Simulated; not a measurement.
Runs of the program on BaSO4. Symmetry: F-43m, No. 216, cubic system. Conventional cell: a = 7.398 Å, b = 7.398 Å, c = 7.398 Å, α = 90.00°, β = 90.00°, γ = 90.00°. Ba (site symmetry -43m) is surrounded by 12 O at 3.09 Å. Around S (site symmetry -43m) lie 4 O at 1.49 Å. O (site symmetry 3m) is surrounded by 1 S at 1.49 Å. The cell comes from a database or a generator and needn't be the stable form of this composition.

```tsv
level	gap on the mesh (eV)	pressure (GPa)	relaxed volume (Å³/atom)
PBEsol	4.53	0.0	15.89
BLYP	4.43	0.0	(b)
RPBE	4.55	0.0	17.89
revPBE	(c)	0.0	(a)
LDA	4.36	0.0	15.09
```

Alike in all rows: task relaxation of cell and atoms; potentials or basis built-in PAW; no spin polarisation; cell relaxed; k mesh 6 × 6 × 6; cutoff (eV) 420; smearing fermi-dirac 0.05 eV.

Question: Fill in the values left out.

Answer: (a) 17.64; (b) 17.44; (c) 4.63.

Caveats: the plane-wave basis is chosen anew once the cell has moved, so the energies of steps on either side of that aren't comparable; spin-orbit coupling is left out, which moves the levels of the heavy elements; the PAW data sets come from PBE, with cores solved anew for the run's functional, which leaves a small shift of forces and pressure.

A k mesh can miss the band edges, and the runs leave out spin-orbit coupling on Ba.

Runs at the PBE level aren't shown here.

Wall time of the runs with 6 atoms in the input: BLYP cell relaxation, 34 s; revPBE cell relaxation, 34 s; RPBE cell relaxation, 39 s; LDA cell relaxation, 39 s; PBEsol cell relaxation, 41 s. They ran on 2 threads of Arm Neoverse N1. This isn't a like-for-like benchmark. The hosts were shared, so the times are rough. The program was a development build.
